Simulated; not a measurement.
SnAs, 2 atoms in the cell. Symmetry: Fm-3m, No. 225, cubic system. The conventional cell has a = 5.681 Å, b = 5.681 Å, c = 5.681 Å, α = 90.00°, β = 90.00°, γ = 90.00°. Sn (site symmetry m-3m) is surrounded by 6 As at 2.84 Å. Around As (site symmetry m-3m) lie 6 Sn at 2.84 Å. 

* Program: an electronic-structure code
* Task: relaxation of cell and atoms
* Functional: PBEsol
* Dispersion: D3(BJ)
* Potentials or basis: built-in PAW
* Cutoff: 420 eV (not typed: the program's choice for these potentials)
* k mesh: 8 × 8 × 8
* Occupations: fermi-dirac, width 0.05 eV
* Spin: no spin polarisation

Potentials or basis: built-in PAW.

The run is started by

```bash
$ dft run input.yaml --threads 2 --pin off --max-ram 5632MiB --backend cpu --events-out ev --progress --plain --runs-dir out
```

Hardware: 2 threads of Arm Neoverse V1, on a shared host.

Problem. How long does it take, and how much memory?

Solution. Run time: 4.1 s on 2 threads of Arm Neoverse V1 (shared host), peak memory 0.33 GiB. Counts: scf iterations 25, plane waves 893, k points 29, bands 19, ion steps 5.
